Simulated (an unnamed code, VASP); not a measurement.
Two plane-wave programs on GaP

File INCAR:

```
PREC = Accurate
ENCUT = 520
EDIFF = 1E-7
ISMEAR = 0
SIGMA = 0.011
LREAL = False
LASPH = True
NELM = 60
ALGO = Normal
ISIF = 2
LWAVE = False
LCHARG = False
GGA = PE
NBANDS = 26
```

File KPOINTS:

```
regular mesh
0
Gamma
  8 8 4
```

Contents of POSCAR:

```
GaP
1.0
    3.8417188846      0.0000000000      0.0000000000
   -1.9208594423      3.3270261483      0.0000000000
    0.0000000000      0.0000000000      6.3329327300
Ga P
2 2
Direct
    0.3333333333      0.6666666667      0.0000544900
    0.6666666667      0.3333333333      0.5000544900
    0.3333333333      0.6666666667      0.3739455100
    0.6666666667      0.3333333333      0.8739455100
```

File input.yaml:

```yaml
crystal:
  lattice:
    - [3.8417188846, 0.0, 0.0]
    - [-1.9208594423, 3.3270261483, 0.0]
    - [0.0, 0.0, 6.33293273]
  atoms:
    - { symbol: Ga, position: [0.3333333333, 0.6666666667, 5.449e-05] }
    - { symbol: Ga, position: [0.6666666667, 0.3333333333, 0.50005449] }
    - { symbol: P, position: [0.3333333333, 0.6666666667, 0.37394551] }
    - { symbol: P, position: [0.6666666667, 0.3333333333, 0.87394551] }
hamiltonian:
  xc: pbe
  pseudopotentials: { kind: paw }
kpoints:
  mp_grid: { grid: [8, 8, 4] }
scf:
  occupations: { method: gaussian, width: 0.011 }
output:
  forces: true
  stress: true
  eigenvalues: true
```

Measurements of this composition are mostly on another form, of space group No. 216.

Alike in both runs: task single point; functional PBE; k mesh 8 × 8 × 4; occupations gaussian, width 0.011 eV; no spin polarisation.

```csv
,VASP,unnamed code
version,VASP 6.6.1,unnamed code
potentials or method,"VASP PAW PBE potentials, release 64 (Ga_d, P)",unnamed-code PAW
plane-wave cutoff (eV),520,420
valence electrons in the cell,36,36
```

```tsv
	VASP	unnamed code	unnamed code less VASP
gap on the k mesh at the Fermi level (eV)	1.37	1.37	+0.001
least direct gap on the mesh (eV)	1.37	1.37	+0.001
pressure (GPa)	2.5	2.5	+0.03
```

With one functional, cell and mesh, what is left measures potentials, basis and numerics.

A k mesh can miss the band edges.

How long it took:

|  | VASP | unnamed code |
| --- | --- | --- |
| wall time | not given | 6.7 s |
| run on | 1 core | 2 threads |
| processor | Intel Xeon Platinum 8559C (Emerald Rapids) | AMD EPYC (Zen 3) |
| launch command | `mpirun -np 1 vasp_std > vasp.out` | `dft run input.yaml --threads 2 --pin off --max-ram 5632MiB --backend cpu --events-out ev --progress --plain --runs-dir out` |

Each time is that of a single run on a shared host, so it is rough. A run may also have computed things that aren't shown. The unnamed code was a development build. These times show the scale of the cost.
